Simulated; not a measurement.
## Relaxed lattice of ZrS$_{3}$ against the functional

Method: plane-wave DFT with PAW (420 eV, 500 eV for r²SCAN). Each run relaxes cell and atoms to zero pressure from this start:

```
Zr S
1.0
     5.17848    0.00000    0.00000
     0.00000    3.65162    0.00000
    -1.18822    0.00000    9.12082
Zr S
2 6
Cartesian
  0.7002 2.7387 5.9448
  3.2901 0.9129 3.1760
  4.3184 2.7387 1.6044
  -0.3281 0.9129 7.5164
  0.7004 0.9129 4.0789
  3.2899 2.7387 5.0419
  1.7315 0.9129 7.5138
  2.2588 2.7387 1.6070
```

```json
{"Γ-centred k-mesh": "6×8×4", "occupation rule": "Gaussian smearing, 0.02 eV", "spin treatment": "unpolarised"}
```

Lengths are those of the conventional cell, space group P2_1/m.

Q: Order by relaxed volume, smallest first.
A. PBEsol
B. LDA
C. PBE
D. r2SCAN

A: B (19.61 Å³/atom), A (20.63 Å³/atom), D (21.69 Å³/atom), C (23.20 Å³/atom).

```tsv
functional	a (Å)	b (Å)	c (Å)	β (°)	volume (Å³/atom)	gap on mesh (eV)
LDA	5.016	3.577	8.813	97.08	19.61	0.84
PBEsol	5.080	3.602	9.091	97.10	20.63	0.93
PBE	5.194	3.650	9.849	96.21	23.20	1.14
r2SCAN	5.185	3.650	9.243	97.39	21.69	1.50
```

Cost: 4 runs of about 32 core-minutes in all, on Intel Xeon Processor @ 2.50GHz (Skylake/Cascade Lake) (shared hosts).